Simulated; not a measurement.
Geometry optimisation: input, command and trajectory.

```yaml
crystal:
  lattice:
    - [2.6500832077, 0.0, 0.0]
    - [0.0, 2.6500832077, 0.0]
    - [0.0, 0.0, 3.6509809769]
  atoms:
    - { symbol: Mn, position: [0.5, 0.5, 0.5], spin: 3.14 }
    - { symbol: Ir, position: [0.0, 0.0, 0.0] }
basis:
  ecutwfc: 420
kpoints:
  mp_grid: { grid: [16, 16, 12] }
hamiltonian:
  xc: pbe
scf:
  occupations: { method: gaussian, width: 0.1 }
output:
  forces: true
  stress: true
  eigenvalues: true
  populations: true
magnetization:
  spin_polarized: true
relax:
  adjacent_minimum: "off"
  f_tol: 0.01
  max_steps: 30
  cell: { stress_tol: 0.1, fix: [volume] }
```

```bash
dft run input.yaml --threads 1 --pin off --max-ram 2560MiB --backend cpu --events-out ev --progress --plain --runs-dir out
```

The calculation used DFT PBE, scalar-relativistic, plane waves, PAW.

The volume is held at 0.94 times that of the relaxed cell.

Of 3 frames 3 are shown, positions in Å and forces in eV/Å; the SCF threshold varies from step to step. Steps run on the plane waves of an earlier cell, with a Pulay correction in the pressure. The basis is chosen afresh for the last frame, the zero of the energies, and at times for earlier ones too; energy and pressure step there, also at an unchanged geometry.

```xyz
2
Lattice="2.6501 0.0000 0.0000 0.0000 2.6501 0.0000 0.0000 0.0000 3.6510" Properties=species:S:1:pos:R:3:forces:R:3 pbc="T T T" step=1 free_energy_over_end_meV_per_atom=0.00 pressure_GPa=2.26
Mn    1.3250    1.3250    1.8255    0.0000    0.0000    0.0000
Ir    0.0000    0.0000    0.0000    0.0000    0.0000    0.0000
2
Lattice="2.6509 0.0000 0.0000 0.0000 2.6509 0.0000 0.0000 0.0000 3.6488" Properties=species:S:1:pos:R:3:forces:R:3 pbc="T T T" step=2 free_energy_over_end_meV_per_atom=0.00 pressure_GPa=2.25
Mn    1.3254    1.3254    1.8244    0.0000    0.0000    0.0000
Ir    0.0000    0.0000    0.0000    0.0000    0.0000    0.0000
2
Lattice="2.6509 0.0000 0.0000 0.0000 2.6509 0.0000 0.0000 0.0000 3.6488" Properties=species:S:1:pos:R:3:forces:R:3 pbc="T T T" step=3 free_energy_over_end_meV_per_atom=0.00 pressure_GPa=2.25
Mn    1.3254    1.3254    1.8244    0.0000    0.0000    0.0000
Ir    0.0000    0.0000    0.0000    0.0000    0.0000    0.0000
```

The run took 90 s on 1 thread of Arm Neoverse V1, on a shared host, peak memory 0.56 GiB.

Spin-orbit coupling is left out, which matters for the bands of heavy elements. Only parallel moments were tried here.